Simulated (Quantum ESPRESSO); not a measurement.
Crystal: TiAu.

```xyz
2
Lattice="2.9865 0.0000 0.0000 -1.4932 2.5864 0.0000 0.0000 0.0000 4.5540" Properties=species:S:1:pos:R:3 pbc="T T T"
Au    0.0000    1.7242    2.2770
Ti    0.0000    0.0000    0.0000
```

Measurements of this composition are mostly on another form, of space group No. 51.

```yaml
Program: Quantum ESPRESSO 7.5
Task: phonons
Functional: PBEsol
Potentials_or_basis: GBRV 1.5 PBEsol
Cutoff: 612 eV
Density_cutoff: 4898 eV
k_mesh: 10 × 10 × 6
Occupations: cold, width 0.136 eV
Spin: no spin polarisation
Mixing_beta: 0.5
Most_SCF_iterations: 120
SCF_threshold: 4e-10 Ry
```

The cell and the atoms were relaxed first, to 16.47 Å³/atom (a = 2.881 Å, b = 2.881 Å, c = 4.581 Å, α = 90.00°, β = 90.00°, γ = 120.00°), and the response was taken there.

What is the highest optical frequency at the zone centre?

221 cm⁻¹, a mode of symmetry A''2 (IR).

Optical modes at Γ, degenerate ones joined:
| cm⁻¹ | components | symmetry | active in |
| --- | --- | --- | --- |
| 131 | 2 | E' | IR and Raman |
| 221 | 1 | A''2 | IR |

Caveat: the mesh is thin for the phonons of a metal.

Time and hardware: the PBEsol phonon run behind this needed 10 min (wall time) on one thread of Arm Neoverse V2. The host was shared with other jobs, which can slow a run.
